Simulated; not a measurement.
# A crystal of composition CdHClO at more than one level of theory

Plane-wave PAW calculations, scalar-relativistic unless spin-orbit coupling is named; Γ-centred meshes, relaxations with the symmetry kept. Pressure is positive in compression. No spin polarisation at the first level.

Cutoff 420 eV; k points 6×6×2 on the computed 8-atom cell (Γ-centred); Gaussian smearing, width 0.02 eV; no spin polarisation.

Structure relaxed with PBE+D3(BJ):

Space group P6_3mc (No. 186). a = 3.697 Å, b = 3.697 Å, c = 10.214 Å, α = 90.00°, β = 90.00°, γ = 120.00°
```
atom site symmetry x y z
  Cd    2b       3m.  0.3333  0.6667  0.0085
   H    2a       3m.  0.0000  0.0000  0.1828
  Cl    2b       3m.  0.3333  0.6667  0.3419
   O    2a       3m.  0.0000  0.0000  0.0871
```

Problem. What changes with PBE+D3(BJ) with spin-orbit coupling (same cell), HSE06 (same cell)?

Solution.
```tsv
level	cell	cutoff (eV)	k mesh	primitive cell	V (Å³/atom)	P (GPa; residual where relaxed)	gap on mesh (eV)
PBE+D3(BJ)	relaxed	420	6×6×2	a = 3.70 Å, b = 3.70 Å, c = 10.21 Å, α = 90.00°, β = 90.00°, γ = 120.00°	15.1	-0.01	2.52
PBE+D3(BJ) with spin-orbit coupling	same cell	420	6×6×2	a = 3.70 Å, b = 3.70 Å, c = 10.21 Å, α = 90.00°, β = 90.00°, γ = 120.00°	15.1	-0.03	2.51
HSE06	same cell	420	6×6×2	a = 3.70 Å, b = 3.70 Å, c = 10.21 Å, α = 90.00°, β = 90.00°, γ = 120.00°	15.1	-0.41	4.01
```

Cost: 3 runs of about 1.6 core-minutes in all, on Intel Xeon 6975P-C (Granite Rapids) (shared hosts).